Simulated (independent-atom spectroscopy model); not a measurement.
# Microprobe k-ratios of BaCuB₂O₅

Material: BaCuB₂O₅, density 4.281 g/cm³ (from a cell in the Crystallography Open Database). Simulated microprobe data: single-scattering Monte Carlo (8000 tracks, Dirac elastic cross sections, Joy-Luo stopping), k-ratios against notional pure-element standards, absorption on the way out, no fluorescence or Coster-Kronig feeding. H to Be give no line. Absorption of lines under 1 keV comes from tables that are poor there, so their k-ratios are uncertain by tens of per cent; lines near an edge of the matrix are ill-defined too.

Beam 20 keV at normal incidence, take-off angle 40°.

| line | mass share (%) | k-ratio | k / mass fraction | escaping fraction | mean depth (nm) |
| --- | --- | --- | --- | --- | --- |
| Ba Lα | 45.4 | 0.395 | 0.87 | 0.92 | 590 |
| Cu Kα | 21.0 | 0.197 | 0.94 | 0.95 | 500 |
| B Kα | 7.1 | 0.0355 | 0.50 | 0.07 | 740 |
| O Kα | 26.4 | 0.166 | 0.63 | 0.27 | 720 |

Run: 0.94 s of CPU time on 1 thread of Intel(R) Xeon(R) Processor @ 2.60GHz (shared host), peak memory 0.87 GiB. The time includes the standards where they had not yet been cached.
